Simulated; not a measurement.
## TaN: the effect of functional

TaN:

```
Ta N
1.0
     2.87802    0.00000    0.00000
    -1.43901    2.49244    0.00000
     0.00000    0.00000    2.82415
Ta N
1 1
Direct
  0.00000 0.00000 0.50000
  0.66667 0.33333 0.00000
```

The cell isn't the ideal one: volume scaled by 0.94.

Alike in all runs:

- Program: an electronic-structure code
- Task: single point
- Potentials or basis: all-electron LAPW, scalar-relativistic
- Basis error allowed: 0.001 eV/atom
- k mesh: 10 × 10 × 9
- Occupations: fermi-dirac, width 0.05 eV
- Spin: no spin polarisation

| functional | cutoff | pressure (GPa) |
| --- | --- | --- |
| LDA | 366 eV (chosen from the basis error) | 11.8 |
| PBEsol | 366 eV (chosen from the basis error) | 19.2 |
| r2SCAN | 367 eV (chosen from the basis error) | ? |

**Question.** What does the run with functional r2SCAN give?

**Answer.** Pressure 25.0 GPa.

Timing: 3 timed runs behind this (inputs of 2 atoms) took 21 to 48 s of wall time each, on one thread of AMD EPYC 7R13 (Zen 3). The hosts were shared, so the times are rough. The program was a development build.
